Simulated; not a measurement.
**Na2CrO4, a database entry at a rescaled volume**

```xyz
14
Lattice="2.9130 4.5971 0.0000 2.9130 -4.5971 0.0000 0.0000 0.0000 -7.1011" Properties=species:S:1:pos:R:3 pbc="T T T"
Na    2.9130   -2.8667   -5.3258
Na    2.9130    2.8667   -1.7753
O     4.4861   -0.3901   -5.3258
O     1.3399    0.3901   -1.7753
O     4.4861    0.3901   -1.7753
O     1.3399   -0.3901   -5.3258
O     2.9130   -2.3051   -3.0959
O     2.9130    2.3051   -6.6465
O     2.9130    2.3051   -4.0052
O     2.9130   -2.3051   -0.4546
Na    2.9130    0.0000    0.0000
Na    2.9130    0.0000   -3.5506
Cr    2.9130    3.2511   -5.3258
Cr    2.9130   -3.2511   -1.7753
```

The numbers come from plane-wave PAW DFT: PBE, no spin polarisation, 420 eV, 5×5×4 Γ-centred k points, fermi-dirac occupations (width 0.1 eV). Nothing was relaxed.

**Question.** Which element gives electrons and which takes them?

**Answer.** Bader charges in e: Na +0.89, Cr +2.08, O -0.99 to -0.93. In the mean Cr gives up most and O takes most.

**Question.** What is the formation energy?

**Answer.** -1.96 eV an atom against the elements' usual phases (free molecules for gases, crystals otherwise, with no correction for O₂ or N₂), so it is bound against them; other compounds may still compete. Relaxing would lower it.

**Question.** What does the stress say?

**Answer.** The pressure is 4.7 GPa (compression positive), so with the atoms held at these fractions the cell would first expand; the forces are large, so a full relaxation may end otherwise.

**Question.** What is the band gap?

**Answer.** The gap is 2.89 eV, indirect (the least direct gap found is 2.91 eV). A semilocal functional usually gives too small a gap.

Origin: a database entry at a rescaled volume. Caveats: no spin polarisation, so a magnetic state may lie lower.

Cost: the run behind this (14 atoms in its input) needed 3 min on one thread (processor not recorded). The program was a development build.
